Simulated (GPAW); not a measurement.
Crystal: CsI.

```
CELL_PARAMETERS angstrom
0.00000 3.90508 3.90508
3.90508 0.00000 3.90508
3.90508 3.90508 0.00000
ATOMIC_POSITIONS crystal
Cs 0.00000 0.00000 0.00000
I 0.50000 0.50000 0.50000
```

The cell comes from a database or a generator and needn't be the stable form of this composition.

| Property | Result |
| --- | --- |
| Program | GPAW 26.7.0 |
| Task | single point |
| Functional | PBE |
| Potentials or basis | GPAW PAW data sets (gpaw-data 1.2.1) |
| Cutoff | 600 eV |
| Basis | pw |
| k mesh | 6 × 6 × 6 |
| Occupations | fermi-dirac, width 0.05 eV |
| Spin | no spin polarisation |

On this cell: pressure 0.2 GPa; largest force zero by symmetry; band gap on the k mesh 3.91 eV, direct.

The same run follows on a disturbed copy (atoms moved at random, drawn with an rms of 0.05 Å):

```
CELL_PARAMETERS angstrom
0.00000 3.90508 3.90508
3.90508 0.00000 3.90508
3.90508 3.90508 0.00000
ATOMIC_POSITIONS crystal
Cs 0.00110 0.00043 0.98886
I 0.51147 0.49353 0.49379
```

**Question.** What does the disturbed cell give?

**Answer.** The energy moves by +0.7 meV/atom; pressure 0.2 GPa; largest force 0.048 eV/Å; band gap on the k mesh 3.91 eV, direct.

Forces on the atoms (eV/Å):
```
Cs  -0.006  0.047  0.010
I    0.006 -0.047 -0.010
```

Caveats: spin-orbit coupling is left out, which moves the levels of the heavy elements.

Of two timed runs behind this (PBE single point; inputs of 2 atoms), the shorter took 12 s of wall time and the longer 88 s, on one thread of Arm Neoverse V1 or Intel Xeon Platinum 8488C (Sapphire Rapids). The hosts were shared with other jobs, which can slow a run.
